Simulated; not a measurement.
Input and command of a calculation (plane waves; scalar-relativistic PAW potentials unless the input names others):

```yaml
crystal:
  lattice:
    - [3.955358286, 0.0, 0.0]
    - [0.0, 3.955358286, 0.0]
    - [0.0, 0.0, 4.0235063192]
  atoms:
    - { symbol: Ba, position: [0.0, 0.0, 0.0003528897] }
    - { symbol: Ti, position: [0.5, 0.5, 0.4850182149] }
    - { symbol: O, position: [0.5, 0.5, 0.0261017506] }
    - { symbol: O, position: [0.5, 0.0, 0.5157635724] }
    - { symbol: O, position: [0.0, 0.5, 0.5157635724] }
basis:
  ecutwfc: "120 eV"
kpoints:
  mp_grid: { grid: [8, 8, 8] }
hamiltonian:
  xc: r2scan
scf:
  occupations: { method: gaussian, width: 0.02 }
  max_iter: 80
output:
  forces: true
  eigenvalues: true
  stress: true
```

```bash
dft run input.yaml --threads 2 --pin off --max-ram 5120MiB --backend cpu --events-out ev --progress --plain --runs-dir out
```

Abridged log:
```
Basis set: ecut = 120 eV, 179 PW (Γ), exchange–correlation on 60×60×60 points (64 copies of the dense FFT grid, shifted against one another)
Bands: 25, of which v1, the nominal top of the filled ones, is band 20 counted from 1 (19 counted from 0)
Symmetry: 8 space group operations
k-points: 75 of 512 (time reversal used)
SCF iter   1: F=—  HF=-10056.874224 eV  |F-HF|=—  |Δ(HF+E_count)|=         —  Δρ=4.40e-1  dr2=7.04e1  dr2_τ=7.54e0  ethr=1.77e-3  ⟨swp⟩=6.1  Hψ=9179  notcnv=0
SCF iter   2: F=—  HF=-10028.355013 eV  |F-HF|=—  |Δ(HF+E_count)|=    2.85e1  Δρ=2.02e-1  dr2=1.26e1  dr2_τ=5.76e-1  ethr=1.77e-3  ⟨swp⟩=3.2  Hψ=5376  notcnv=0  defer=75
SCF iter   3: F=—  HF=-10021.755867 eV  |F-HF|=—  |Δ(HF+E_count)|=    6.60e0  Δρ=3.67e-2  dr2=3.50e-1  dr2_τ=1.01e-1  ethr=1.77e-3  ⟨swp⟩=3.7  Hψ=4754  notcnv=0  defer=75
SCF iter   4: F=—  HF=-10021.694267 eV  |F-HF|=—  |Δ(HF+E_count)|=   6.16e-2  Δρ=5.16e-3  dr2=2.22e-2  dr2_τ=5.67e-4  ethr=8.75e-4  ⟨swp⟩=2.4  Hψ=3760  notcnv=0
automatic band count: iteration 4 solves 24 bands in place of 25: the levels show a gap, and the empty bands left out lie too high to hold charge; the band table lists the bands solved (type scf.n_extra_bands for more)
SCF iter   5: F=—  HF=-10021.697548 eV  |F-HF|=—  |Δ(HF+E_count)|=   3.28e-3  Δρ=1.83e-3  dr2=2.56e-3  dr2_τ=2.40e-4  ethr=5.55e-5  ⟨swp⟩=2.8  Hψ=2938  notcnv=0
SCF iter   6: F=—  HF=-10021.696879 eV  |F-HF|=—  |Δ(HF+E_count)|=   6.69e-4  Δρ=2.87e-4  dr2=1.44e-4  dr2_τ=2.71e-6  ethr=6.39e-6  ⟨swp⟩=2.1  Hψ=2807  notcnv=0  defer=1
SCF iter   7: F=—  HF=-10021.696825 eV  |F-HF|=—  |Δ(HF+E_count)|=   5.36e-5  Δρ=8.41e-5  dr2=8.36e-6  dr2_τ=2.56e-7  ethr=3.61e-7  ⟨swp⟩=2.0  Hψ=2684  notcnv=0
SCF iter   8: F=—  HF=-10021.696825 eV  |F-HF|=—  |Δ(HF+E_count)|=   6.82e-7  Δρ=1.35e-5  dr2=1.29e-7  dr2_τ=1.06e-8  ethr=2.09e-8  ⟨swp⟩=2.0  Hψ=2606  notcnv=0
SCF iter   9: F=-10021.696825 eV  HF=-10021.696825 eV  |F-HF|=9.96e-9  |Δ(HF+E_count)|=   8.19e-9  Δρ=3.75e-6  dr2=1.32e-8  dr2_τ=1.12e-9  ethr=2.50e-10  ⟨swp⟩=4.9  Hψ=6433  notcnv=0
SCF 1 converged in 9 iterations: F = -10021.696825 eV  dr2 = 1.32e-8
SCF converged after 9 iterations
Free energy (F): -10021.696825 eV
Harris-Foulkes:  -10021.696825 eV  (|F-HF|=9.96e-9)
Internal energy: -10021.696825 eV  (E = F + TS)
E sigma→0 (E₀):  -10021.696825 eV
Fermi energy:    13.310341 eV
--- Forces (eV/Å), atoms counted from 1 ---
  atom   1  Ba     0.00000000     0.00000000     0.65091546
  atom   2  Ti     0.00000000     0.00000000    -5.28007002
  atom   3  O      0.00000000     0.00000000     4.18845110
  atom   4  O      0.00000000     0.00000000     0.21147111
  atom   5  O      0.00000000     0.00000000     0.21147111
--- Stress (GPa, compression-positive) ---
       -4.610117       0.000000       0.000000
        0.000000      -4.610117       0.000000
        0.000000       0.000000     -12.762987
  P = ⅓ Tr σ = -7.3277 GPa (-73.277 kbar)
```

Q: Find the fault.

A: The fault is a cutoff far too low (basis.ecutwfc: 500 → "120 eV", the first being the value of the sound run). Setting it back cures it. The log, from which this was withheld above, says: «Warning: basis.ecutwfc = 120 eV is below the records' recommended 500 eV, and the density's cutoff is lower with it unless basis.ecutrho_ratio is high enough to keep the records' density cutoff: compare with a run at a higher cutoff» The run converged all the same, with an energy at zero smearing 32.4 eV/atom above the reference's, pressure -7.33 GPa, largest force 5.280 eV/Å, gap on the mesh 1.28 eV, so convergence alone doesn't show that an input is right. A reference run on usual settings, whose relaxation ended at this geometry, converged, and the end of its own relaxation has pressure 3.98 GPa, largest force 0.003 eV/Å, gap on the mesh 2.26 eV (its cell was held, or driven to that pressure on purpose).

It took 1.4 s on 2 threads of Intel(R) Xeon(R) 6975P-C (Granite Rapids), on a shared host, peak memory 0.38 GiB.